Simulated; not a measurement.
All-electron card of KNiF3

```
CELL_PARAMETERS angstrom
4.00000 0.00000 0.00000
0.00000 4.00000 0.00000
0.00000 0.00000 4.00000
ATOMIC_POSITIONS crystal
K 0.00000 0.00000 0.00000
Ni 0.50000 0.50000 0.50000
F 0.50000 0.50000 0.00000
F 0.00000 0.50000 0.50000
F 0.50000 0.00000 0.50000
```

Atoms are numbered in the order listed.

The conventional cell has a = 4.000 Å, b = 4.000 Å, c = 4.000 Å, α = 90.00°, β = 90.00°, γ = 90.00°. Around K (atom 1) lie 12 F at 2.83 Å. Around Ni (atom 2) lie 6 F at 2.00 Å. F (atom 3) has 2 Ni at 2.00 Å as nearest neighbours.

The geometry is COD entry 5910032, unchecked; take it as a test cell. It is an old determination, and later ones may differ.

Semilocal functionals without U often leave such compounds metallic or with too small a gap, and the real magnetic order may differ.

Other magnetic orders may lie lower; this is the state that the run reached.

Levels of theory: DFT, PBE, all-electron LAPW, scalar-relativistic; DFT, PBE, PAW with the program's default frozen-core files, scalar-relativistic; DFT, PBE, all-electron PAW with datasets made for the crystal, scalar-relativistic.

For LAPW: a Γ-centred 7×7×7 k mesh, Fermi–Dirac smearing of 0.05 eV, basis error target 1 meV/atom, spin-polarised from start moments Ni2 1.5 μB. PAW takes a cutoff of 420 eV at this cell. The crystal-made all-electron datasets (AE datasets) take a cutoff of 440 eV at this cell. The runs share mesh, smearing and spin set-up. Values come from LAPW unless marked.

```
Bader charges (from the PAW run)                 : K1 +0.88, Ni2 +1.40, F3 -0.76 e
Smallest direct gap on the path                  : 1.08 eV
Moments in the spheres                           : K1 0.00, Ni2 1.75, F3 0.08 μB
Contact hyperfine fields (crystal-made datasets) : K1 -0.1, Ni2 -10.2, F3 7.6 T, core polarisation included, positive along the moment of the spin-up electrons
Field gradients Vzz (crystal-made datasets)      : K1 0 (under 0.004), Ni2 0 (under 0.004), F3 12.05 (η = 0.00) in 10²¹ V/m²
Pressure at this cell                            : 5.07 GPa
Band gap                                         : 0.76 eV, indirect from M (0.5, 0.5, 0) to Γ
Volume per atom                                  : 12.80 Å³
```

(1) Give the computed value. Moment of the cell.

(2) Löwdin charges (with 0.17 e of the cell spilling out of the atomic basis, so their sizes and signs hang on that basis): what does the calculation give?

## Answers

(1) 2.00 μB.

(2) K1 0.81, Ni2 1.35, F3 -0.66 e.

Cost: 3 timed runs behind this (inputs of 5 atoms) needed 22 to 82 s of wall time each, on 2 threads (processor not recorded). The program was a development build.
